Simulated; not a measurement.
RuTe2 (Pnnm) from a database of computed structures, relaxed with r2SCAN. It is orthorhombic, Pnnm (No. 58); a = 5.332 Å, b = 6.441 Å, c = 4.040 Å in the conventional setting, 23.12 Å³ an atom. Te has 3 Ru at 2.64–2.65 Å and 1 Te at 2.90 Å; Ru has 6 Te at 2.64–2.65 Å.

The axes x, y and z are those of this cell:
```
Te Ru
1.0
     5.33242    0.00000    0.00000
     0.00000    6.44054    0.00000
     0.00000    0.00000    4.03981
Te Ru
4 2
Direct
  0.21961 0.36713 0.00000
  0.78039 0.63287 0.00000
  0.71961 0.13287 0.50000
  0.28039 0.86713 0.50000
  0.00000 0.00000 0.00000
  0.50000 0.50000 0.50000
```

Unstrained: With r2SCAN the valence top lies at Γ–X (0.71 of the way from Γ) and the conduction bottom at T, 0.524 eV higher; the smallest vertical gap, at Γ–Y (0.60 of the way from Γ), is 1.260 eV. The HSE06 gap is indirect, 1.071 eV (Γ–X (0.71 of the way from Γ) to T), below the direct gap of 1.707 eV at Γ–Y (0.60 of the way from Γ). Meshes: r2SCAN 6×4×6, HSE06 4×2×4. Strains are changes of length per length, and xy shears are angles. After each strain the atoms were relaxed again with r2SCAN in this cell and within any symmetry left, so distortions that break it or need a larger cell weren't tested; points keep the names that they have in the unstrained zone. No spin polarisation and no zero-point or thermal motion.

Task: Estimate what xy shear, engineering strain (angle) -4.49 % does to the gap.

Result: r2SCAN: the gap goes from 0.524 to 0.492 eV (-0.032 eV); the edges go from Γ–X (0.71) → T to (0.354, 0.016, 0) → T. HSE06: the gap goes from 1.071 to 1.057 eV (-0.014 eV); the edges go from Γ–X (0.71) → T to (0.354, 0.016, 0) → T. The r2SCAN energy rises by 14.7 meV an atom.

Task: For epitaxial +5.94 % in the xy plane, how far does the free direction move, and what happens to the gap?

Result: The normal strain at zero normal stress is -3.39 %, 0.57 of the in-plane strain with the sign turned. r2SCAN: the gap goes from 0.524 to 0.014 eV (-0.510 eV); the edges go from Γ–X (0.71) → T to Γ–X (0.72) → T; so small a gap is at the limit of these settings. HSE06: the gap goes from 1.071 to 0.492 eV (-0.579 eV); the edges go from Γ–X (0.71) → T to Γ–X (0.72) → T.

Task: Apply isotropic +2.43 % on every length. How far does the gap move, against the unstrained cell?

Result: r2SCAN: the gap goes from 0.524 to 0.465 eV (-0.059 eV). HSE06: the gap goes from 1.071 to 1.030 eV (-0.041 eV). The r2SCAN energy rises by 39.8 meV an atom.

No spin-orbit coupling is included; it can move band edges with weight on the heavy atoms by tenths of an eV.

Where an edge lies off the special points, it is a point of the mesh or the k point where a search put PBE's edge or least direct gap, reused for the other functionals, whose own edges may lie a little apart.

Coordinates of k points refer to the reciprocal vectors of the primitive cell of the runs.

The meshes of the hybrids are coarse, so their gaps aren't converged to the digits shown.

Wall times with 6 atoms in the input: r2SCAN single point (4 runs), 18 to 21 s each; HSE06 single point (4 runs), 2.3 to 2.5 min each. They ran on 4 threads of Arm Neoverse V1. Launch command: `dft run input.yaml --threads 4 --pin off --max-ram 4608MiB --backend cpu --events-out ev --progress --plain --runs-dir out`. Each time covers all that its run computed. The hosts were shared with other jobs. The program was a development build.
